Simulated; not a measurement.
Here is a calculation.

Contents of input.yaml:

```yaml
crystal:
  lattice:
    - [-2.055, 2.055, 2.055]
    - [2.055, -2.055, 2.055]
    - [2.055, 2.055, -2.055]
  atoms:
    - { symbol: Th, position_ang: [0.0, 0.0, 0.0] }
hamiltonian:
  xc: blyp
  pseudopotentials: { kind: paw }
kpoints:
  mp_grid: { grid: [9, 9, 9] }
scf:
  occupations: { method: gaussian, width: 0.15 }
output:
  forces: true
  stress: true
  eigenvalues: true
  xc_energy_on_converged_density: [lda, pbe, pbesol, rpbe, revpbe, r2scan]
  write_density: true
  write_potential: true
  elf: true
  volumetric_format: npy
```

Potentials or basis: built-in PAW.

Launch:

```console
$ dft run input.yaml --threads 2 --pin off --max-ram 5120MiB --backend cpu --events-out ev --progress --plain --runs-dir out
```

(1) What does it give for the band gap on the k mesh?

(2) Estimate the pressure.

Results:

(1) none (metal or under the smearing width).

(2) 0.5 GPa.

Caveat: spin-orbit coupling is left out, which moves the levels of the heavy elements; the PAW data sets come from PBE, with cores solved anew for the run's functional, which leaves a small shift of forces and pressure.

Time and hardware: the run behind this took 1 s of wall time on 2 threads of Arm Neoverse V2, with a peak memory of 0.31 GiB. The host was shared with other jobs. The program was a development build.
